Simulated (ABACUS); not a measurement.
Crystal: MgNi3C.

```xyz
5
Lattice="3.8089 0.0000 0.0000 0.0000 3.8089 0.0000 0.0000 0.0000 3.8089" Properties=species:S:1:pos:R:3 pbc="T T T"
Ni    1.9044    1.9044    0.0000
Ni    1.9044    0.0000    1.9044
Ni    0.0000    1.9044    1.9044
Mg    0.0000    0.0000    0.0000
C     1.9044    1.9044    1.9044
```

| Quantity | Value |
| --- | --- |
| Program | ABACUS 3.10.1 |
| Task | single point |
| Functional | PBE |
| Potentials or basis | PseudoDojo NC SR 0.4.1 PBE standard |
| Cutoff | 1333 eV |
| Density cutoff | 5333 eV |
| Basis | plane waves |
| k mesh | 7 × 7 × 7 |
| Occupations | fermi-dirac, width 0.05 eV |
| Spin | collinear spin, ferromagnetic start |
| Starting moments | [1.0, 1.0, 1.0, 0.0, 0.0] μB |

On this cell: pressure 1.6 GPa; largest force zero by symmetry; net moment 0.00 μB per cell; band gap on the k mesh none (metal or under the smearing width).

The same run follows on a disturbed copy (atoms moved at random, drawn with an rms of 0.05 Å):

```
Ni Mg C
1.0
     3.80890    0.00000    0.00000
     0.00000    3.80890    0.00000
     0.00000    0.00000    3.80890
Ni Mg C
3 1 1
Cartesian
  1.9363 1.8977 -0.0656
  1.9277 0.0164 1.9299
  0.0254 1.8956 1.9313
  -0.0046 0.0054 0.0111
  1.8687 1.9178 1.8994
```

Task: What changes?

Result: The energy (extrapolated to zero smearing) moves by +12.9 meV/atom; pressure 2.3 GPa; largest force 1.118 eV/Å; net moment 0.00 μB per cell; band gap on the k mesh none (metal or under the smearing width).

Forces in eV/Å, atoms in the order of the input:
```
Ni  -0.094  0.074  1.112
Ni  -0.044 -0.135 -0.211
Ni  -0.750  0.083 -0.217
Mg   0.173 -0.076  0.080
C    0.714  0.055 -0.764
```

Stress tensor (GPa, compression positive):
```
2.58 0.03 0.10
0.03 1.68 0.05
0.10 0.05 2.58
```

Run times: of two timed runs behind this (PBE single point; inputs of 5 atoms), the shorter took 43 s of wall time and the longer 6.6 min, on 4 MPI ranks of Intel Xeon Platinum 8488C (Sapphire Rapids). Launch command: `OMP_NUM_THREADS=1 mpirun -np 4 abacus > log`. The hosts were shared with other jobs.
